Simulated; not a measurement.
**SrGa2: strain energy, fitted**

SrGa2, P6/mmm, a = 4.316 Å, c = 4.777 Å. The structure is a Materials Project entry; whether it is the stable form wasn't checked. The program: r2SCAN, PAW, 500 eV, Γ-centred 12×12×10 mesh on 3 atoms, Gaussian smearing 0.10 eV; no spin polarisation. Series: strain along c alone, the other axes held, atoms fixed by symmetry; x is the strain in per cent. y is the free energy over the unstrained cell, V0 = 25.696 Å³/atom.

```tsv
x (%)	y (meV/atom)
-6.0	?
-4.0	10.13
-2.0	2.48
0.0	0.00
2.0	2.38
4.0	9.42
6.0	20.96
```

**Question.** Fit y = c2 x² + c3 x³ to the other rows, turn c2 into a modulus, and predict the missing energy.

**Answer.** Least squares on the rows shown. y = 0.61202 x² − 0.0050552 x³. In eV per unit strain² c2 is 6.120; this is C33 with relaxed ions (E = ½ C33 V0 ε²): 2 × 6.120 × 160.2 / (25.696) = 76 GPa. At x = -6.0 the fit asked for gives 23.12 meV/atom. The run gave 22.90 meV/atom, so the fit is 0.22 meV/atom too high, 0.96 % of the span of the series, against an rms of 0.03 meV/atom on the fitted rows. The row lies outside the fitted range. With a term in x⁴ added, a fit to the same known rows predicts 23.36 meV/atom, further off still.

Run times: 7 of the runs behind this (r2SCAN single point; inputs of 3 atoms) took 20 to 23 s of wall time each (median 20 s), on one thread (processor not recorded). The program was a development build.
